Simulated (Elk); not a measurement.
# Ir3Rh2 in Elk: single point with PBE

Aim: the single point of Ir3Rh2 with PBE.

All numbers are computed with Elk 11.2.3 (patched build); they aren't measurements. Logs are shortened: lines on timing, memory, paths and dates and some standing lists are left out, and cuts for length are marked.

### 1 The cell of the first run

The cell holds a slab with vacuum, 5 atoms: a = 2.709 Å, b = 2.709 Å, c = 23.836 Å, α = 90.00°, β = 90.00°, γ = 120.00°.

### 2 Single point, PBE (the (0 0 1) slab of IrRh, cut from the database cell, not relaxed)

The input, elk.in:

```
tasks
  0
  33
  43
  53

xctype
  20

rgkmax
  8.0

gmaxvr
  14.0

lmaxapw
  9

lmaxo
  8

nrmtscf
  1.5

nempty
  8

epspot
  1e-06

epsengy
  1e-05

maxscl
  120

stype
  3

swidth
  0.001837466

tforce
  .true.

plot3d
  0 0 0
  1 0 0
  0 1 0
  0 0 1
  10 10 86

tshift
  .false.

sppath
  './'

avec
  5.11898493553 0.00000000000 0.00000000000
  -2.55949246770 4.43317099572 0.00000000000
  0.00000000000 0.00000000000 45.04347865647

atoms
  2
  'Ir.in'
  3
  0.6666666667 0.3333333333 0.3146503413   0.000 0.000 0.000
  0.3333333333 0.6666666667 0.5000000000   0.000 0.000 0.000
  0.0000000000 0.0000000000 0.6853496587   0.000 0.000 0.000
  'Rh.in'
  2
  0.0000000000 0.0000000000 0.4073251707   0.000 0.000 0.000
  0.6666666666 0.3333333333 0.5926748293   0.000 0.000 0.000

ngridk
  8 8 1
```

The input, Ir.in:

```
 'Ir'                                       : spsymb
 'iridium'                                  : spname
  -77.0000                                  : spzn
   350390.1562                              : spmass
  0.227921E-06    2.4000    45.0507    700    : rminsp, rmt, rmaxsp, nrmt
  22                                        : nstsp
   1   0   1   2.00000  T                   : nsp, lsp, ksp, occsp, spcore
   2   0   1   2.00000  T
   2   1   1   2.00000  T
   2   1   2   4.00000  T
   3   0   1   2.00000  T
   3   1   1   2.00000  T
   3   1   2   4.00000  T
   3   2   2   4.00000  T
   3   2   3   6.00000  T
   4   0   1   2.00000  T
   4   1   1   2.00000  T
   4   1   2   4.00000  T
   4   2   2   4.00000  T
   4   2   3   6.00000  T
   4   3   3   6.00000  F
   4   3   4   8.00000  F
   5   0   1   2.00000  T
   5   1   1   2.00000  F
   5   1   2   4.00000  F
   5   2   2   4.00000  F
   5   2   3   3.00000  F
   6   0   1   2.00000  F
   1                                        : apword
    0.1500   0  F                           : apwe0, apwdm, apwve
   0                                        : nlx
   7                                        : nlorb
   0   2                                    : lorbl, lorbord
    0.1500   0  F                           : lorbe0, lorbdm, lorbve
    0.1500   1  F
   1   2                                    : lorbl, lorbord
    0.1500   0  F                           : lorbe0, lorbdm, lorbve
    0.1500   1  F
   2   2                                    : lorbl, lorbord
    0.1500   0  F                           : lorbe0, lorbdm, lorbve
    0.1500   1  F
   3   2                                    : lorbl, lorbord
    0.1500   0  F                           : lorbe0, lorbdm, lorbve
    0.1500   1  F
   3   2                                    : lorbl, lorbord
    0.1500   0  F                           : lorbe0, lorbdm, lorbve
   -2.2294   0  T
   1   2                                    : lorbl, lorbord
    0.1500   0  F                           : lorbe0, lorbdm, lorbve
   -1.8716   0  T
   2   2                                    : lorbl, lorbord
    0.1500   0  F                           : lorbe0, lorbdm, lorbve
   -0.2478   0  T
```

The input, Rh.in:

```
 'Rh'                                       : spsymb
 'rhodium'                                  : spname
  -45.0000                                  : spzn
   187585.2511                              : spmass
  0.298142E-06    2.2300    45.1320    600    : rminsp, rmt, rmaxsp, nrmt
  15                                        : nstsp
   1   0   1   2.00000  T                   : nsp, lsp, ksp, occsp, spcore
   2   0   1   2.00000  T
   2   1   1   2.00000  T
   2   1   2   4.00000  T
   3   0   1   2.00000  T
   3   1   1   2.00000  T
   3   1   2   4.00000  T
   3   2   2   4.00000  T
   3   2   3   6.00000  T
   4   0   1   2.00000  F
   4   1   1   2.00000  F
   4   1   2   4.00000  F
   4   2   2   4.00000  F
   4   2   3   4.00000  F
   5   0   1   1.00000  F
   1                                        : apword
    0.1500   0  F                           : apwe0, apwdm, apwve
   0                                        : nlx
   6                                        : nlorb
   0   2                                    : lorbl, lorbord
    0.1500   0  F                           : lorbe0, lorbdm, lorbve
    0.1500   1  F
   1   2                                    : lorbl, lorbord
    0.1500   0  F                           : lorbe0, lorbdm, lorbve
    0.1500   1  F
   2   2                                    : lorbl, lorbord
    0.1500   0  F                           : lorbe0, lorbdm, lorbve
    0.1500   1  F
   0   2                                    : lorbl, lorbord
    0.1500   0  F                           : lorbe0, lorbdm, lorbve
   -3.0301   0  T
   1   2                                    : lorbl, lorbord
    0.1500   0  F                           : lorbe0, lorbdm, lorbve
   -1.8089   0  T
   2   2                                    : lorbl, lorbord
    0.1500   0  F                           : lorbe0, lorbdm, lorbve
   -0.2190   0  T
```

Potentials or basis: APW+lo.

Launch:

```sh
OMP_NUM_THREADS=8 elk
```

INFO.OUT:

```text
┌─────────────────────────┐
│ Elk code version 11.2.3 │
└─────────────────────────┘

All units are atomic (Hartree, Bohr, etc.)

┌─────────────────────────────────────────────────┐
│ Ground-state run starting from atomic densities │
└─────────────────────────────────────────────────┘

Lattice vectors :
   5.118984936       0.000000000       0.000000000
  -2.559492468       4.433170996       0.000000000
   0.000000000       0.000000000       45.04347866

Reciprocal lattice vectors :
   1.227427974      0.7086558711      -0.000000000
   0.000000000       1.417311742       0.000000000
   0.000000000      -0.000000000      0.1394915645

Unit cell volume      :    1022.186775
Brillouin zone volume :   0.2426662323

Muffin-tin inner radius fraction :   0.1000000000E-01

Nuclei treated as point charges

Species : 1 (Ir)
 parameters loaded from : Ir.in
 name : iridium
 nuclear charge    :   -77.00000000
 electronic charge :    77.00000000
 atomic mass :    350390.1562
 muffin-tin radius :    2.400000000
 number of radial points in muffin-tin :   1049
 inner part over the whole radius :   0.9869746749E-02
 number on inner part of muffin-tin    :    757
 approximate nuclear radius :   0.1024342351E-03
 number of mesh points to nuclear radius :    413
 atomic positions (lattice), magnetic fields (Cartesian) :
  1 :  -0.33333333  0.33333333  0.31465034    0.00000000  0.00000000  0.00000000
  2 :   0.33333333 -0.33333333  0.50000000    0.00000000  0.00000000  0.00000000
  3 :   0.00000000  0.00000000 -0.31465034    0.00000000  0.00000000  0.00000000

Species : 2 (Rh)
 parameters loaded from : Rh.in
 name : rhodium
 nuclear charge    :   -45.00000000
 electronic charge :    45.00000000
 atomic mass :    187585.2511
 muffin-tin radius :    2.230000000
 number of radial points in muffin-tin :    897
 inner part over the whole radius :   0.9853494633E-02
 number on inner part of muffin-tin    :    642
 approximate nuclear radius :   0.8524867730E-04
 number of mesh points to nuclear radius :    336
 atomic positions (lattice), magnetic fields (Cartesian) :
  1 :   0.00000000  0.00000000  0.40732517    0.00000000  0.00000000  0.00000000
  2 :  -0.33333333  0.33333333 -0.40732517    0.00000000  0.00000000  0.00000000

Total number of atoms per unit cell :    5
Total muffin-tin volume :    266.6212466
 ratio of muffin-tin to unit cell volume :   0.2608341774

Spin treatment :
 spin-unpolarised

Number of Bravais lattice symmetries :   24
Number of crystal symmetries         :   12
Crystal has no inversion symmetry
Complex Hermitian eigensolver will be used

k-point grid :      8     8     1
k-point offset :    0.000000000       0.000000000       0.000000000
k-point set is reduced with full crystal symmetry group
Total number of k-points :       10

Muffin-tin radius times maximum |G+k| :    8.000000000
 using average radius
Maximum |G+k| for APW functions       :    3.430531732
[... 57 lines left out ...]
 core electron kinetic       :      68439.574274936
 Coulomb                     :     -132838.36956629
 Coulomb potential           :     -108067.48190579
 nuclear-nuclear             :      22804.371166125
 electron-nuclear            :     -203297.89890084
 Madelung                    :     -78804.628613394
 xc potential                :     -1655.1961224909
 exchange                    :     -1304.9972522386
 correlation                 :     -19.008359676377
 electron entropic           :    -0.31761672461869E-02
 total energy                :     -63141.876041903
[... 11 lines left out ...]
 valence                     :    121.0000000
 interstitial                :    10.99457166
 muffin-tins (core leakage)
  species : 1 (Ir)
   atom 1                    :    75.37475805     (  0.1922326121E-02)
   atom 2                    :    75.41751927     (  0.1964319434E-02)
   atom 3                    :    75.37475805     (  0.1922326121E-02)
  species : 2 (Rh)
   atom 1                    :    41.91919649     ( -0.7252906045E-06)
   atom 2                    :    41.91919649     ( -0.7252906045E-06)
 total in muffin-tins        :    310.0054283
 total calculated charge     :    320.9928500
 total charge                :    321.0000000
 error                       :   0.7150045799E-02

┌─────────────────┐
│ Loop number : 2 │
└─────────────────┘

Energies :
 Fermi                       :     0.29159697272133E-01
 sum of occupied eigenvalues :     -38702.866964616
 electron kinetic            :      71016.576508447
 core electron kinetic       :      68438.235260156
 Coulomb                     :     -132838.95669529
 Coulomb potential           :     -108028.60126531
 nuclear-nuclear             :      22804.371166125
 electron-nuclear            :     -203337.95951630
 Madelung                    :     -78824.656062631
 xc potential                :     -1690.8422077483
 exchange                    :     -1305.0414799069
 correlation                 :     -19.008374498787
 electron entropic           :    -0.31148862210386E-02
 total energy                :     -63146.433156134
[... 11 lines left out ...]
 valence                     :    121.0000000
 interstitial                :    10.96943752
 muffin-tins (core leakage)
  species : 1 (Ir)
   atom 1                    :    75.21855252     (  0.1922376867E-02)
   atom 2                    :    75.44706207     (  0.1963656573E-02)
   atom 3                    :    75.21855252     (  0.1922376867E-02)
  species : 2 (Rh)
   atom 1                    :    42.07319769     ( -0.7264858439E-06)
   atom 2                    :    42.07319769     ( -0.7264858439E-06)
 total in muffin-tins        :    310.0305625
 total calculated charge     :    320.9928751
 total charge                :    321.0000000
 error                       :   0.7124875939E-02

RMS change in Kohn-Sham potential (target) :   0.3459433447     (  0.1000000000E-05)
Absolute change in total energy (target)   :    4.557114231     (  0.1000000000E-04)

[... 24 loops left out; their totals and residuals stand in TOTENERGY.OUT and RMSDVS.OUT ...]

┌──────────────────┐
│ Loop number : 27 │
└──────────────────┘

Energies :
 Fermi                       :     0.12907472059911
 sum of occupied eigenvalues :     -38676.644313346
 electron kinetic            :      71038.248967706
 core electron kinetic       :      68439.480384739
 Coulomb                     :     -132857.71135641
 Coulomb potential           :     -107981.65261610
 nuclear-nuclear             :      22804.371166125
 electron-nuclear            :     -203422.98960525
 Madelung                    :     -78866.885048365
 xc potential                :     -1733.2406649542
 exchange                    :     -1306.4051425648
 correlation                 :     -18.997726118383
 electron entropic           :    -0.25518180769562E-02
 total energy                :     -63144.867809209
[... 11 lines left out ...]
 valence                     :    121.0000000
 interstitial                :    10.08952989
 muffin-tins (core leakage)
  species : 1 (Ir)
   atom 1                    :    74.97861917     (  0.1807205012E-02)
   atom 2                    :    75.08651397     (  0.1823399694E-02)
   atom 3                    :    74.97861917     (  0.1807205012E-02)
  species : 2 (Rh)
   atom 1                    :    42.93335890     ( -0.7430024418E-06)
   atom 2                    :    42.93335890     ( -0.7430024418E-06)
 total in muffin-tins        :    310.9104701
 total calculated charge     :    320.9932932
 total charge                :    321.0000000
 error                       :   0.6706835374E-02

RMS change in Kohn-Sham potential (target) :   0.1907960966E-06 (  0.1000000000E-05)
Absolute change in total energy (target)   :   0.3524131898E-05 (  0.1000000000E-04)

Convergence targets achieved

┌──────────────────┐
│ Loop number : 28 │
└──────────────────┘

Energies :
 Fermi                       :     0.12907470497265
 sum of occupied eigenvalues :     -38676.644318494
 electron kinetic            :      71038.248966994
 core electron kinetic       :      68439.480384553
 Coulomb                     :     -132857.71135694
 Coulomb potential           :     -107981.65260253
 nuclear-nuclear             :      22804.371166125
 electron-nuclear            :     -203422.98961996
 Madelung                    :     -78866.885055677
 xc potential                :     -1733.2406829532
 exchange                    :     -1306.4051425816
 correlation                 :     -18.997726117699
 electron entropic           :    -0.25518180454927E-02
 total energy                :     -63144.867810468
[... 11 lines left out ...]
 valence                     :    121.0000000
 interstitial                :    10.08952985
 muffin-tins (core leakage)
  species : 1 (Ir)
   atom 1                    :    74.97861914     (  0.1807205003E-02)
   atom 2                    :    75.08651401     (  0.1823399680E-02)
   atom 3                    :    74.97861914     (  0.1807205003E-02)
  species : 2 (Rh)
   atom 1                    :    42.93335894     ( -0.7430024880E-06)
   atom 2                    :    42.93335894     ( -0.7430024880E-06)
 total in muffin-tins        :    310.9104702
 total calculated charge     :    320.9932932
 total charge                :    321.0000000
 error                       :   0.6706835339E-02

┌──────────────────────────────┐
│ Self-consistent loop stopped │
└──────────────────────────────┘

Warning : core states of species 1 leak from the muffin-tin :   0.1823399680E-02

Wrote STATE.OUT

Warning : forces can be off the total's slope at a low rgkmax or by a GGA

Forces :
 species :    1 (Ir)
  atom :    1
   Hellmann-Feynman          :     0.00000000   -0.00000000    0.03619367
   IBS                       :    -0.00000000    0.00000000   -0.03307943
   total force               :     0.00000000   -0.00000000    0.00311423
   total magnitude           :     0.00311423
  atom :    2
   Hellmann-Feynman          :     0.00000000    0.00000000   -0.00000000
   IBS                       :    -0.00000000    0.00000000    0.00000000
   total force               :     0.00000000    0.00000000    0.00000000
   total magnitude           :     0.00000000
  atom :    3
   Hellmann-Feynman          :    -0.00000000    0.00000000   -0.03619367
   IBS                       :     0.00000000   -0.00000000    0.03307943
   total force               :    -0.00000000   -0.00000000   -0.00311423
   total magnitude           :     0.00311423
 species :    2 (Rh)
  atom :    1
   Hellmann-Feynman          :     0.00000000   -0.00000000   -0.20794322
   IBS                       :     0.00000000    0.00000000    0.20256379
   total force               :     0.00000000    0.00000000   -0.00537943
   total magnitude           :     0.00537943
  atom :    2
   Hellmann-Feynman          :     0.00000000    0.00000000    0.20794322
   IBS                       :    -0.00000000   -0.00000000   -0.20256379
   total force               :    -0.00000000    0.00000000    0.00537943
   total magnitude           :     0.00537943
```

Wall time 86 s (8 threads of Arm Neoverse V1, shared host); peak memory 0.7 GiB.

Results:

```
Free energy                          : -1718259.3874 eV
Largest force                        : 0.277 eV/Å
Band gap on the k mesh               : none (metal or under the smearing width)
Work function                        : 5.71 eV
Density of states at the Fermi level : 8.70 states/eV per cell
```

Forces in eV/Å, atoms in the order of the input:
```
Ir   0.000  0.000  0.160
Rh   0.000  0.000 -0.277
Ir   0.000  0.000  0.000
Rh   0.000  0.000  0.277
Ir   0.000  0.000 -0.160
```

Levels at points of the mesh, in eV from the Fermi level:
```csv
k point,band 57,band 58,band 59,band 60,band 61,band 62,band 63,band 64
"(0.00, 0.00, 0.00)",-2.12,-1.11,-1.11,-1.06,-1.06,-0.31,-0.31,-0.17
"(0.50, 0.00, 0.00)",0.44,0.55,0.69,0.74,0.97,1.27,1.76,1.77
```

Caveat: levels beside a vacuum are less certain in this program; with lmaxo under 10 this program's forces and energies of distorted or low-symmetry cells aren't converged; forces at this basis size can be off by some per cent; some core charge leaks from the spheres. The run has no spin-orbit coupling, so splittings on Ir are missing.
